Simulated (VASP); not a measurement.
Input of a VASP 6.6.1 run:

Contents of INCAR:

```
SYSTEM = GeSe
ALGO = Fast
EDIFF = 1E-6
ENCUT = 520
GGA = CA
ISIF = 2
ISMEAR = 0
LASPH = .TRUE.
LCHARG = .FALSE.
LREAL = .FALSE.
LWAVE = .FALSE.
NBANDS = 17
NELM = 100
PREC = Accurate
SIGMA = 0.03
```

Contents of KPOINTS:

```
k-points
0
G
  10 10 10
  0 0 0
```

POSCAR

```
GeSe
1.0
   -0.0689576953      2.7583078106      2.7583078106
    2.7583078106     -0.0689576953      2.7583078106
    2.6893501153      2.6893501153      0.0000000000
Ge Se
1 1
Direct
    0.0000000000      0.0000000000      0.0000000000
    0.5000000000      0.5000000000      0.5000000000
```

Potentials or basis: VASP PAW LDA potentials, release 64 (Ge_d, Se).

Run with:

```bash
$ cat potpaw_LDA.64/Ge_d/POTCAR potpaw_LDA.64/Se/POTCAR > POTCAR
$ mpirun -np 1 vasp_std > vasp.out
```

Problem. Estimate the pressure.

Solution. 0.1 GPa.

Problem. What does it give for the band gap on the k mesh?

Solution. 0.08 eV, indirect (least direct gap 0.39 eV).

Stress tensor (GPa, compression positive):
```
0.12 1.67 0.00
1.67 0.12 0.00
0.00 0.00 0.04
```

A k mesh can miss the band edges.

Run time: the LDA single point behind this (2 atoms in its input) took 66 s of wall time on one MPI rank of Intel Xeon 6975P-C (Granite Rapids). The host was shared with other jobs, which can slow a run.
